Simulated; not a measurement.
CaPb3: frozen-core PAW against all-electron methods

```xyz
4
Lattice="4.8910 0.0000 0.0000 0.0000 4.8910 0.0000 0.0000 0.0000 4.8910" Properties=species:S:1:pos:R:3 pbc="T T T"
Ca    0.0000    0.0000    0.0000
Pb    0.0000    2.4455    2.4455
Pb    2.4455    0.0000    2.4455
Pb    2.4455    2.4455    0.0000
```

Atoms are numbered in the order listed.

The cell is COD entry 5910096, as deposited and not checked against the literature; nothing was relaxed. It is an old determination, and later ones may differ.

No spin–orbit coupling, which matters for the heavy atoms here.

Levels of theory: DFT, PBE, PAW with the program's default frozen-core files, scalar-relativistic; DFT, PBE, all-electron PAW with datasets made for the crystal, scalar-relativistic; DFT, PBE, all-electron LAPW, scalar-relativistic.

For PAW: a Γ-centred 8×8×8 k mesh, Fermi–Dirac smearing of 0.08 eV, cutoff 420 eV, no spin polarisation. The crystal-made all-electron datasets (AE datasets) take a cutoff of 260 eV at this cell. LAPW targets a basis error of 1 meV/atom. The runs share mesh, smearing and spin set-up. Plane-wave (PAW) pressures include the program's estimate of the Pulay term.

Stress and pressure are positive in compression.

Spin–orbit coupling is left out, which moves gradients at and beside heavy atoms by some per cent and at worst by a factor of two.

In a metal, gradients converge slowly with the k mesh: the values move by tens of per cent from one mesh to another, at times in sign, so only the comparison on one mesh counts.

Levels count from the Fermi level.

```
                             quantity     PAW  AE datasets    LAPW
                       pressure (GPa)    1.88         1.88    1.88
       highest filled level at X (eV)  -0.558       -0.558  -0.558
         lowest empty level at X (eV)   0.091        0.091   0.091
       highest filled level at Γ (eV)  -2.601       -2.601  -2.601
         lowest empty level at Γ (eV)   1.832        1.832   1.832
       highest filled level at M (eV)  -0.428       -0.428  -0.428
         lowest empty level at M (eV)   0.314        0.314   0.314
field gradient Vzz at Pb2 (10²¹ V/m²)   24.24        24.25       –
```

PAW's pressure differs from the LAPW value by about 0.01 GPa or less.

Timing: 3 timed runs behind this (inputs of 4 atoms) took 32 to 81 s of wall time each, on one thread (processor not recorded). The program was a development build.
